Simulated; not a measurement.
**One geometry of ZrS3, one setting changed: spin–orbit coupling**

Method: DFT PBE, plane waves, PAW. The atoms stay where they are, in a cell that isn't relaxed at these levels; pressure is positive in compression. “Off” is scalar-relativistic.

```
CELL_PARAMETERS angstrom
5.17848 0.00000 0.00000
0.00000 3.65162 0.00000
-1.18822 0.00000 9.12082
ATOMIC_POSITIONS crystal
Zr 0.28476 0.75000 0.65179
Zr 0.71524 0.25000 0.34821
S 0.87426 0.75000 0.17591
S 0.12574 0.25000 0.82409
S 0.23786 0.25000 0.44721
S 0.76214 0.75000 0.55279
S 0.52338 0.25000 0.82381
S 0.47662 0.75000 0.17619
```

The plane-wave cutoff is 420 eV and the Γ-centred k-mesh is 6×8×4. The occupation rule is Gaussian smearing, 0.02 eV.

```csv
spin–orbit coupling,gap on mesh (eV),P (GPa),largest force (eV/Å)
off,1.15,1.0,0.367
on,1.15,1.0,0.368
```

Timing: of two timed runs behind this (inputs of 8 atoms), the shorter needed 17 s of wall time and the longer 2.3 min, on 2 threads of Intel Xeon at 2.7 GHz. The hosts were shared, and the program was a development build.
